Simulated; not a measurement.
# Tl6SeI4: gradients before and after relaxing the atoms

Start: a refined structure from the COD.

Space group P4/mnc (No. 128); a = 9.1780, c = 9.6750 Å.

| site | Wyckoff | site symmetry | x | y | z |
| --- | --- | --- | --- | --- | --- |
| Tl1 | 4e | 4.. | 0.5000 | 0.5000 | 0.3054 |
| Tl5 | 8h | m.. | 0.3905 | 0.1830 | 0.0000 |
| Se | 2b | 4/m.. | 0.5000 | 0.5000 | 0.0000 |
| I | 8g | ..2 | 0.1630 | 0.3370 | 0.2500 |

One atom of each set is listed.

Level of theory: DFT, PBE, plane waves and PAW, scalar-relativistic, 420 eV cutoff, Γ-centred 3×3×3 k-points, Fermi–Dirac smearing 0.02 eV.

The largest force at the start is 0.070 eV/Å. Relaxing the ions at fixed cell moves them by 0.018 Å at most (atom 1, Tl) and 0.009 Å rms.

```
site  moved (Å)                                            first shell before                                             first shell after  V_zz before (10²¹ V/m²)  η before
 Tl1      0.018            1 Se at 2.95 Å, 4 I at 3.48 Å; also 1 Tl at 3.77 Å            1 Se at 2.97 Å, 4 I at 3.48 Å; also 1 Tl at 3.73 Å                    -21.9      0.00
 Tl5      0.006  1 Se at 3.08 Å, 6 I at 3.48–4.02 Å; also 7 Tl at 3.91–4.38 Å  1 Se at 3.08 Å, 6 I at 3.49–4.02 Å; also 7 Tl at 3.91–4.37 Å                   -13.36      0.05
  Se      0.000                                           6 Tl at 2.95–3.08 Å                                           6 Tl at 2.97–3.08 Å                     3.26      0.00
   I      0.003                                           8 Tl at 3.48–4.02 Å                                           8 Tl at 3.48–4.02 Å                     5.49      0.40
```

(1) What are V_zz and η after the relaxation?

## Answers

(1) 

```tsv
site	V_zz after	η after	change of V_zz
Tl1	-21.4	0.00	+0.51
Tl5	-13.38	0.05	-0.02
Se	3.22	0.00	-0.04
I	5.20	0.45	-0.29
```

The largest change of V_zz is on Tl1, from -21.9 to -21.4. In per cent, |V_zz| changes by -2 to 0 on Tl, -1 on Se, -5 on I (all sites that start above 0.5).

Spin–orbit coupling is left out, which by the program's warning shifts gradients at and beside Tl by some per cent, and by up to a factor of two.

Of two timed runs behind this (inputs of 22 atoms), the shorter needed 66 s of wall time and the longer 99 s, on one thread of Intel Xeon Platinum 8488C (Sapphire Rapids). Launch command: `dft run input.yaml --threads 1 --pin off --max-ram 3072MiB --backend cpu --events-out ev --progress --plain --runs-dir out`. The hosts were shared, and the program was a development build.
